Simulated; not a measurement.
A relaxation computed with an electronic-structure code, from input to last step.

```yaml
crystal:
  lattice:
    - [1.7161630198, 0.9908271815, 6.9560817889]
    - [-1.7161630198, 0.9908271815, 6.9560817889]
    - [0.0, -1.981654363, 6.9560817889]
  atoms:
    - { symbol: Mn, position: [0.0, 0.0, 0.0], spin: 2.92 }
    - { symbol: Se, position: [0.7366496882, 0.7366496882, 0.7366496882] }
    - { symbol: Se, position: [0.2633503118, 0.2633503118, 0.2633503118] }
basis:
  ecutwfc: 420
kpoints:
  mp_grid: { grid: [15, 15, 15] }
hamiltonian:
  xc: pbe
scf:
  occupations: { method: gaussian, width: 0.1 }
output:
  forces: true
  stress: true
  eigenvalues: true
  populations: true
magnetization:
  spin_polarized: true
relax:
  adjacent_minimum: "off"
  f_tol: 0.01
  max_steps: 60
  cell: { stress_tol: 0.1 }
```

```bash
dft run input.yaml --threads 1 --pin off --max-ram 1331MiB --backend cpu --events-out ev --progress --plain --runs-dir out
```

The calculation used an electronic-structure code, DFT PBE, scalar-relativistic, plane waves, PAW.

Of 5 frames 4 are shown, positions in Å and forces in eV/Å; the SCF threshold varies from step to step. Steps run on the plane waves of an earlier cell, with a Pulay correction in the pressure. The basis is chosen afresh for the last frame, the zero of the energies, and at times for earlier ones too; energy and pressure step there, also at an unchanged geometry.

```xyz
3
Lattice="1.7162 0.9908 6.9561 -1.7162 0.9908 6.9561 0.0000 -1.9817 6.9561" Properties=species:S:1:pos:R:3:forces:R:3 pbc="T T T" step=1 free_energy_over_end_meV_per_atom=2.49 pressure_GPa=0.65
Mn    0.0000    0.0000    0.0000    0.0000    0.0000    0.0000
Se    0.0000    0.0000   15.3726    0.0000    0.0000   -0.0354
Se    0.0000    0.0000    5.4957    0.0000    0.0000    0.0354
3
Lattice="1.7414 1.0054 6.9646 -1.7414 1.0054 6.9646 0.0000 -2.0108 6.9646" Properties=species:S:1:pos:R:3:forces:R:3 pbc="T T T" step=2 free_energy_over_end_meV_per_atom=0.29 pressure_GPa=0.35
Mn    0.0000    0.0000    0.0000    0.0000    0.0000    0.0000
Se    0.0000    0.0000   15.3555    0.0000    0.0000    0.0770
Se    0.0000    0.0000    5.5383    0.0000    0.0000   -0.0770
3
Lattice="1.7442 1.0070 6.9708 -1.7442 1.0070 6.9708 0.0000 -2.0141 6.9708" Properties=species:S:1:pos:R:3:forces:R:3 pbc="T T T" step=3 free_energy_over_end_meV_per_atom=0.28 pressure_GPa=-0.35
Mn    0.0000    0.0000    0.0000    0.0000    0.0000    0.0000
Se    0.0000    0.0000   15.3799    0.0000    0.0000   -0.0675
Se    0.0000    0.0000    5.5324    0.0000    0.0000    0.0675
3
Lattice="1.7419 1.0057 6.9720 -1.7419 1.0057 6.9720 0.0000 -2.0113 6.9720" Properties=species:S:1:pos:R:3:forces:R:3 pbc="T T T" step=5 free_energy_over_end_meV_per_atom=0.00 pressure_GPa=0.00
Mn    0.0000    0.0000    0.0000    0.0000    0.0000    0.0000
Se    0.0000    0.0000   15.3778    0.0000    0.0000   -0.0004
Se    0.0000    0.0000    5.5383    0.0000    0.0000    0.0004
```

The cell holds one magnetic atom, so it can only be ferromagnetic; an antiferromagnetic order may lie lower. The cell holds layers, and where no dispersion correction was added their binding is poorly described.

The PBE cell relaxation behind this (3 atoms in its input) needed 6.9 min (wall time) on one thread (processor not recorded). The program was a development build.
